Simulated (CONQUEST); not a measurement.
NbTe2, 6 atoms in the cell. The structure is trigonal, space group P-3m1 (No. 164). The conventional cell has a = 3.720 Å, b = 3.720 Å, c = 7.148 Å, α = 90.00°, β = 90.00°, γ = 120.00°. Te (site symmetry 3m) is surrounded by 3 Nb at 2.81 Å. Nb (site symmetry -3m) has 6 Te at 2.81 Å as nearest neighbours. Measurements of this composition are mostly on another form, of space group No. 12.

| Quantity | Value |
| --- | --- |
| Program | CONQUEST 1.3 |
| Task | single point |
| Functional | PBE |
| Dispersion | D2 |
| Potentials or basis | PseudoDojo NC PBE, DZ, grid cutoff 120 Ha |
| k mesh | 6 × 4 × 3 |
| Occupations | fermi-dirac, width 0.05 eV |
| Spin | collinear spin, antiferromagnetic start |
| Starting moments | [0.5, -0.5, 0.5, -0.5, 0.0, 0.0] μB |
| Solver | diagonalisation |
| SCF tolerance | 1e-06 |

Potentials or basis: PseudoDojo NC PBE, DZ, grid cutoff 120 Ha.

Launch:

```sh
$ Conquest
```

Hardware: 1 thread of Intel(R) Xeon(R) 6975P-C (Granite Rapids) (shared host).

**Question.** Estimate the wall time of this run.

**Answer.** Wall time 67 s on 1 thread of Intel(R) Xeon(R) 6975P-C (Granite Rapids), with other jobs on the host, peak memory 1.2 GiB. Counts: scf iterations 10, k points 38, basis 84.
